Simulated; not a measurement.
## All-electron card of ScGa3

```yaml
crystal:
  lattice:
    - [4.09500, 0.00000, 0.00000]
    - [0.00000, 4.09500, 0.00000]
    - [0.00000, 0.00000, 4.09500]
  atoms:
    - { symbol: Sc, position: [0.00000, 0.00000, 0.00000] }
    - { symbol: Ga, position: [0.00000, 0.50000, 0.50000] }
    - { symbol: Ga, position: [0.50000, 0.00000, 0.50000] }
    - { symbol: Ga, position: [0.50000, 0.50000, 0.00000] }
```

Atoms are numbered in the order listed.

The cell is COD entry 1523115, as deposited and not checked against the literature; nothing was relaxed.

Levels of theory: DFT, PBE, all-electron LAPW, scalar-relativistic; DFT, PBE, PAW with the program's default frozen-core files, scalar-relativistic.

For LAPW: a Γ-centred 9×9×9 k mesh, Fermi–Dirac smearing of 0.05 eV, basis error target 1 meV/atom, no spin polarisation. PAW takes a cutoff of 420 eV at this cell. The runs share mesh, smearing and spin set-up. Values come from LAPW unless marked.

```json
{"Bader charges (from the PAW run)": "Sc1 +1.31, Ga2 -0.44 e", "Density of states at the Fermi level (0.2 eV bin)": "1.78 states/eV per cell", "Band gap": "none: bands cross the Fermi level, a metal", "Volume per atom": "17.17 Å³"}
```

Task: Give the computed value. Pressure at this cell.

Result: 1.60 GPa.

Task: Give the computed value. Löwdin charges (with 0.05 e of the cell spilling out of the atomic basis, so their sizes and signs hang on that basis).

Result: Sc1 0.65, Ga2 -0.20 e.

Time and hardware: of two timed runs behind this (inputs of 4 atoms), the shorter needed 28 s of wall time and the longer 46 s, on one thread of Intel Xeon Platinum 8375C (Ice Lake). Launch command: `dft run input.yaml --threads 1 --pin off --max-ram 3072MiB --backend cpu --events-out ev --progress --plain --runs-dir out`. The hosts were shared, and the program was a development build.
